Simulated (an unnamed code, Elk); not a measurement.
# Response properties of MgS (Fm-3m)

The conventional cell has a = 5.182 Å, b = 5.182 Å, c = 5.182 Å, α = 90.00°, β = 90.00°, γ = 90.00°. Around Mg (atom 1) lie 6 S at 2.59 Å. Around S (atom 2) lie 6 Mg at 2.59 Å.

The unnamed code runs use the cell relaxed by PAW under their functional, Elk runs the cell as listed.

(1) What are its gap and electron mass? (PBEsol, all-electron LAPW in the unnamed code, scalar-relativistic; a = 5.182 Å; k mesh 8×8×8, fixed occupations, basis error target 1 meV/atom)

(2) How far does TB-mBJ open the gap? (TB-mBJ, all-electron APW+lo in Elk 11.2.3 with local patches, scalar-relativistic; a = 5.203 Å; k mesh 16×16×16, Fermi-Dirac smearing of 0.027 eV, RKmax 7.5; semilocal: PBEsol on 16×16×16)

(3) How stiff is it? (PBEsol, all-electron LAPW in the unnamed code, scalar-relativistic; a = 5.182 Å; k mesh 8×8×8, strains of ±0.003, fixed occupations, basis error target 1 meV/atom)

(4) How does it vibrate? (PBEsol, all-electron LAPW in the unnamed code, scalar-relativistic; a = 5.182 Å; k mesh 8×8×8, fixed occupations, basis error target 0.5 meV/atom; q mesh 2×2×2)

(5) How does it screen a field? (PBEsol, PAW on the unnamed code's default frozen-core files (fitted under PBE), scalar-relativistic; a = 5.182 Å; k mesh 8×8×8, fixed occupations, cutoff 420 eV)

(6) How much do local fields and the kernel change ε∞?

Answers

(1) Kohn-Sham band edges (the gap between refined extrema, the direct gap on the fine mesh): gap = 2.73 eV, least direct gap = 3.69 eV, electron conductivity mass = 0.341 mₑ, ε∞ without local fields (PAW) = 6.08.

(2) Kohn-Sham gaps on a k mesh: semilocal gap = 2.71 eV, TB-mBJ gap = 4.00 eV, c = 1.23.

(3) Elastic moduli (Hill averages, relaxed ions; θ_D from sound speeds over directions): B = 78.1 GPa, G = 54.9 GPa, C11 = 153 GPa, C44 = 54.3 GPa, ν = 0.215, θ_D = 574 K.

(4) Harmonic phonons by finite displacements (no LO-TO term; negative means unstable): highest mode = 362 cm⁻¹, lowest at L = 179 cm⁻¹, lowest at X = 124 cm⁻¹, highest at Γ = 242 cm⁻¹.

(5) Dielectric response and Born charges by linear response (direction means): ε∞ = 5.53, largest |Z*| = 2.31 e, ε₀ = 14.8.

(6) From 6.08 (independent particles) to 5.53 (linear response), -9 %. The two sums use different k meshes, so a part of a few per cent can be the mesh's.

Keep in mind: semilocal gaps are low, and light masses and ε∞ follow the gap (band edges); TB-mBJ has no energy functional, levels alone carry meaning (TB-mBJ); frozen-core PAW files fitted under PBE, their cores solved anew for the functional of the run (field response); zone-boundary modes aren't tested (field response); semilocal gaps are low, so ε∞ comes out large.

Cost, on 1 to 2 threads of Arm Neoverse V1: PBEsol band structure in the unnamed code (2 runs, 2 atoms), 18 to 28 s each on one thread; PBEsol elastic-constant run in the unnamed code (2 atoms), 27 s on one thread; PBEsol phonon run in the unnamed code (2 runs), 13 s to 1.7 min each on 2 threads. The times give a sense of scale. The hosts were shared, so the times are rough. The unnamed code was a development build.
